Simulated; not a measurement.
A relaxation computed with an electronic-structure code, from input to last step.

```yaml
crystal:
  lattice:
    - [4.1038691174, 0.0, 0.0]
    - [0.0, 4.1038691174, 0.0]
    - [0.0, 0.0, 8.8001200638]
  atoms:
    - { symbol: Zr, position: [0.5, 0.0, 0.2643106242] }
    - { symbol: Zr, position: [0.0, 0.5, 0.7356893758] }
    - { symbol: Sn, position: [0.0, 0.0, 0.0] }
    - { symbol: Sn, position: [0.5, 0.5, 0.0] }
    - { symbol: Te, position: [0.5, 0.0, 0.6189642871] }
    - { symbol: Te, position: [0.0, 0.5, 0.3810357129] }
basis:
  ecutwfc: 420
kpoints:
  mp_grid: { grid: [10, 10, 4] }
hamiltonian:
  xc: pbe
  dispersion: d3bj
scf:
  occupations: { method: gaussian, width: 0.1 }
output:
  forces: true
  stress: true
  eigenvalues: true
relax:
  adjacent_minimum: "off"
  f_tol: 0.005
  max_steps: 50
  cell: { stress_tol: 0.05 }
```

```bash
dft run input.yaml --threads 1 --pin off --max-ram 2560MiB --backend cpu --events-out ev --progress --plain --runs-dir out
```

Computed with DFT PBE+D3(BJ), scalar-relativistic, plane waves, PAW.

Of 6 frames 6 are shown, positions in Å and forces in eV/Å; the SCF threshold varies from step to step. Steps run on the plane waves of an earlier cell, with a Pulay correction in the pressure. The basis is chosen afresh for the last frame, the zero of the energies, and at times for earlier ones too; energy and pressure step there, also at an unchanged geometry. The mark taken_back stands on steps that the optimiser undid.

```xyz
6
Lattice="4.1039 0.0000 0.0000 0.0000 4.1039 0.0000 0.0000 0.0000 8.8001" Properties=species:S:1:pos:R:3:forces:R:3 pbc="T T T" step=1 free_energy_over_end_meV_per_atom=10.43 pressure_GPa=-3.33
Zr    2.0519    0.0000    2.3260    0.0000    0.0000   -0.0025
Zr    0.0000    2.0519    6.4742    0.0000    0.0000    0.0025
Sn    0.0000    0.0000    0.0000    0.0000    0.0000    0.0000
Sn    2.0519    2.0519    0.0000    0.0000    0.0000    0.0000
Te    2.0519    0.0000    5.4470    0.0000    0.0000   -0.0015
Te    0.0000    2.0519    3.3532    0.0000    0.0000    0.0015
6
Lattice="3.9895 0.0000 0.0000 0.0000 3.9895 0.0000 0.0000 0.0000 8.5294" Properties=species:S:1:pos:R:3:forces:R:3 pbc="T T T" step=2 free_energy_over_end_meV_per_atom=16.60 pressure_GPa=4.96 taken_back
Zr    1.9948    0.0000    2.2527    0.0000    0.0000    0.1700
Zr    0.0000    1.9948    6.2767    0.0000    0.0000   -0.1700
Sn    0.0000    0.0000    0.0000    0.0000    0.0000    0.0000
Sn    1.9948    1.9948    0.0000    0.0000    0.0000    0.0000
Te    1.9948    0.0000    5.2897    0.0000    0.0000   -0.1614
Te    0.0000    1.9948    3.2397    0.0000    0.0000    0.1614
6
Lattice="4.0503 0.0000 0.0000 0.0000 4.0503 0.0000 0.0000 0.0000 8.7078" Properties=species:S:1:pos:R:3:forces:R:3 pbc="T T T" step=3 free_energy_over_end_meV_per_atom=-0.04 pressure_GPa=-0.29
Zr    2.0252    0.0000    2.3043    0.0000    0.0000    0.0098
Zr    0.0000    2.0252    6.4035    0.0000    0.0000   -0.0098
Sn    0.0000    0.0000    0.0000    0.0000    0.0000    0.0000
Sn    2.0252    2.0252    0.0000    0.0000    0.0000    0.0000
Te    2.0252    0.0000    5.3812    0.0000    0.0000    0.0435
Te    0.0000    2.0252    3.3265    0.0000    0.0000   -0.0435
6
Lattice="4.0522 0.0000 0.0000 0.0000 4.0522 0.0000 0.0000 0.0000 8.6675" Properties=species:S:1:pos:R:3:forces:R:3 pbc="T T T" step=4 free_energy_over_end_meV_per_atom=-0.08 pressure_GPa=0.07
Zr    2.0261    0.0000    2.2973    0.0000    0.0000   -0.0204
Zr    0.0000    2.0261    6.3702    0.0000    0.0000    0.0204
Sn    0.0000    0.0000    0.0000    0.0000    0.0000    0.0000
Sn    2.0261    2.0261    0.0000    0.0000    0.0000    0.0000
Te    2.0261    0.0000    5.3690    0.0000    0.0000   -0.0660
Te    0.0000    2.0261    3.2985    0.0000    0.0000    0.0660
6
Lattice="4.0499 0.0000 0.0000 0.0000 4.0499 0.0000 0.0000 0.0000 8.6831" Properties=species:S:1:pos:R:3:forces:R:3 pbc="T T T" step=5 free_energy_over_end_meV_per_atom=-0.20 pressure_GPa=0.00
Zr    2.0249    0.0000    2.2993    0.0000    0.0000    0.0009
Zr    0.0000    2.0249    6.3838    0.0000    0.0000   -0.0009
Sn    0.0000    0.0000    0.0000    0.0000    0.0000    0.0000
Sn    2.0249    2.0249    0.0000    0.0000    0.0000    0.0000
Te    2.0249    0.0000    5.3713    0.0000    0.0000   -0.0023
Te    0.0000    2.0249    3.3118    0.0000    0.0000    0.0023
6
Lattice="4.0499 0.0000 0.0000 0.0000 4.0499 0.0000 0.0000 0.0000 8.6831" Properties=species:S:1:pos:R:3:forces:R:3 pbc="T T T" step=6 free_energy_over_end_meV_per_atom=0.00 pressure_GPa=0.00
Zr    2.0249    0.0000    2.2993    0.0000    0.0000    0.0013
Zr    0.0000    2.0249    6.3838    0.0000    0.0000   -0.0013
Sn    0.0000    0.0000    0.0000    0.0000    0.0000    0.0000
Sn    2.0249    2.0249    0.0000    0.0000    0.0000    0.0000
Te    2.0249    0.0000    5.3713    0.0000    0.0000   -0.0023
Te    0.0000    2.0249    3.3118    0.0000    0.0000    0.0023
```

Time: 96 s on 1 thread of Intel(R) Xeon(R) 6975P-C (Granite Rapids) (shared host), peak memory 0.75 GiB.